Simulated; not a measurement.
A first try at cell relaxations under several functionals of ScPt, space group Pm-3m, using the program, Python API.

Run as a notebook:

**Cell 1**
```python
import dft as az
import numpy as np
```

**Cell 2**
```python
def edges_and_angles(cell):
    cell = np.asarray(cell)
    a, b, c = np.linalg.norm(cell, axis=1)
    cosines = cell[1] @ cell[2] / (b * c), cell[0] @ cell[2] / (a * c), cell[0] @ cell[1] / (a * b)
    return (a, b, c, *np.degrees(np.arccos(cosines)))
```

**Cell 3**
```python
vectors = np.array([
    [3.27, 0.0, 0.0],
    [0.0, 3.27, 0.0],
    [0.0, 0.0, 3.27],
])
structure = (
    az.Lattice.of(vectors)
    .atom("Sc", [0.5, 0.5, 0.5])
    .atom("Pt", [0.0, 0.0, 0.0])
)
```

**Cell 4**
```python
structure.resolved().sites[-1]
```
Output:
```text
Site(symbol='Pt', position=(0.0, 0.0, 0.0), moment=None, axis=None, held=None, saved=None)
```

**Cell 5**
```python
setup = (
    structure.calculation()
    .kpoints(mesh=(8, 8, 8))
    .occupations("cold", width=0.15)
    .basis(550)
    .scf(tolerance=1e-07, max_iterations=85)
    .spin("collinear", total=6, lock="hard")
    .relax(cell=True, force_tolerance=0.03, max_steps=30)
)
```

**Cell 6**
```python
levels = [("blyp", "d3bj"), ("pbesol", "none"), ("pbesol", "d3bj")]
print("level            a       b       c    alpha   beta  gamma  V/atom  steps")
for name, dispersion in levels:
    seen = []
    run = setup.functional(name, dispersion=dispersion).session().plan()
    done = run.execute(on_event=lambda e: seen.append(e) if e["event"] == "relax_step" else None)
    cell = done.lattice.cell_ang
    label = name if dispersion == "none" else f"{name}+{dispersion}"
    print("{:13s} {:7.4f} {:7.4f} {:7.4f} {:6.2f} {:6.2f} {:6.2f}".format(label, *edges_and_angles(cell)), f"{abs(np.linalg.det(cell)) / len(done.lattice.sites):7.3f} {len(seen):5d}")
```
Output:
```text
level            a       b       c    alpha   beta  gamma  V/atom  steps
DeckWarning: where an SCF of this run starts from atoms to list the orders of its open shells, Sc (site 0, from 0) starts with 1.00 μB on its 3d shell, in the place of the 3.00 μB that the deck gives [...]
DeckWarning: where an SCF of this run starts from atoms to list the orders of its open shells, Pt (site 1, from 0) starts with 1.00 μB on its 5d shell and 1.00 μB on its 6s shell, in the place of the [...]
DeckWarning: relax.cell: scf.convergence.dr2_threshold = 1e-7 eV (the SCF's general default) is looser than the 2e-10 eV advised for a relaxation that steers and ends on the stress (1e-10 eV for each [...]
blyp+d3bj      3.6840  3.6840  3.6840  90.00  90.00  90.00  24.999     6
pbesol         3.6966  3.6966  3.6966  90.00  90.00  90.00  25.258     6
pbesol+d3bj    3.6225  3.6225  3.6225  90.00  90.00  90.00  23.768     6
```

No error stopped it. What is wrong with the input all the same?

The fault: an unphysical total moment is held. The change:

```diff
--- before
+++ after
@@
     .scf(tolerance=1e-07, max_iterations=85)
-    .spin("collinear", total=6, lock="hard")
     .relax(cell=True, force_tolerance=0.03, max_steps=30)
```

Notebook, run cell by cell (the value of a cell's last expression is shown):

(earlier cells as before)

In [5]:
```python
setup = (
    structure.calculation()
    .kpoints(mesh=(8, 8, 8))
    .occupations("cold", width=0.15)
    .basis(550)
    .scf(tolerance=1e-07, max_iterations=85)
    .relax(cell=True, force_tolerance=0.03, max_steps=30)
)
```

In [6]:
```python
levels = [("blyp", "d3bj"), ("pbesol", "none"), ("pbesol", "d3bj")]
print("level            a       b       c    alpha   beta  gamma  V/atom  steps")
for name, dispersion in levels:
    seen = []
    run = setup.functional(name, dispersion=dispersion).session().plan()
    done = run.execute(on_event=lambda e: seen.append(e) if e["event"] == "relax_step" else None)
    cell = done.lattice.cell_ang
    label = name if dispersion == "none" else f"{name}+{dispersion}"
    print("{:13s} {:7.4f} {:7.4f} {:7.4f} {:6.2f} {:6.2f} {:6.2f}".format(label, *edges_and_angles(cell)), f"{abs(np.linalg.det(cell)) / len(done.lattice.sites):7.3f} {len(seen):5d}")
```
```text
level            a       b       c    alpha   beta  gamma  V/atom  steps
DeckWarning: relax.cell: scf.convergence.dr2_threshold = 1e-7 eV (the SCF's general default) is looser than the 2e-10 eV advised for a relaxation that steers and ends on the stress (1e-10 eV for each [...]
blyp+d3bj      3.2435  3.2435  3.2435  90.00  90.00  90.00  17.061     5
pbesol         3.2585  3.2585  3.2585  90.00  90.00  90.00  17.299     4
pbesol+d3bj    3.2172  3.2172  3.2172  90.00  90.00  90.00  16.649     6
```

Caveats:
- Forces vanish by symmetry, so the ions can't move, and the end may be a saddle.
- BLYP and dispersion corrections can be off by several per cent in the lattices of metals, and by several GPa in the pressure at a fixed cell.
- The mesh is modest for a metal, so energies can be off by several to tens of meV an atom and pressures by half a GPa or more; differences at equal mesh fare better.
- Spin-orbit coupling, which matters for elements this heavy, is left out.
- The structure is a deposited one; some such entries were measured under pressure or heat, so a shift against it needn't be the functional's error alone.
- Warnings are shown shortened and without file and line.
- It ran for 20 s on 1 thread of Arm Neoverse V2, with other jobs on the host, peak memory 0.44 GiB.
